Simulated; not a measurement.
## Relaxation of CoH

Method: DFT PBE, scalar-relativistic, plane waves, PAW. Settings: 420 eV cutoff, 16×16×12 k-mesh, Gaussian smearing of 0.10 eV, collinear spin.

What was changed: biaxial strain in the a-b plane, c and atoms relaxed: -1.5 %.

Input:

```yaml
crystal:
  lattice:
    - [1.8230860691, 1.8230860691, 0.0]
    - [-1.8230860691, 1.8230860691, 0.0]
    - [0.0, 0.0, 3.7350128807]
  atoms:
    - { symbol: Co, position: [0.0, 0.0, 0.0], spin: 1.3 }
    - { symbol: Co, position: [0.5, 0.5, 0.5], spin: 1.3 }
    - { symbol: H, position: [0.5, 0.5, 0.0] }
    - { symbol: H, position: [0.0, 0.0, 0.5] }
basis:
  ecutwfc: 420
kpoints:
  mp_grid: { grid: [16, 16, 12] }
hamiltonian:
  xc: pbe
scf:
  occupations: { method: gaussian, width: 0.1 }
output:
  forces: true
  stress: true
  eigenvalues: true
  populations: true
magnetization:
  spin_polarized: true
relax:
  adjacent_minimum: "off"
  f_tol: 0.008
  max_steps: 40
  cell: { stress_tol: 0.05, fix: [a, b, gamma] }
```

F is the free energy. Steps run on the plane waves of an earlier cell, but the last one, and at times one on the way, on a freshly chosen basis, so a repeated geometry can differ a little in energy. The held parts of the cell keep their stress, so P needn't end at zero.

Steps:

```csv
step,F − F(1) (eV),largest force component (eV/Å),V (Å³/atom),P (GPa)
1,0.0000,0.000,6.207,4.89
2,-0.0001,0.000,6.216,4.56
3,-0.0001,0.000,6.227,4.18
4,-0.0003,0.000,6.227,4.18
```

Relaxed structure:

```yaml
crystal:
  lattice:
    - [1.82309, 1.82309, 0.00000]
    - [-1.82309, 1.82309, 0.00000]
    - [0.00000, 0.00000, 3.74733]
  atoms:
    - { symbol: Co, position: [0.00000, 0.00000, 0.00000] }
    - { symbol: Co, position: [0.50000, 0.50000, 0.50000] }
    - { symbol: H, position: [0.50000, 0.50000, 0.00000] }
    - { symbol: H, position: [0.00000, 0.00000, 0.50000] }
```

The structure is tetragonal, space group I4/mmm (No. 139). The conventional cell has a = 2.578 Å, b = 2.578 Å, c = 3.747 Å, α = 90.00°, β = 90.00°, γ = 90.00°. Around Co (site symmetry 4/mmm) lie 6 H at 1.82 to 1.87 Å. H (site symmetry 4/mmm) is surrounded by 6 Co at 1.82 to 1.87 Å.

The run converged. The run took roughly 2 core-minutes.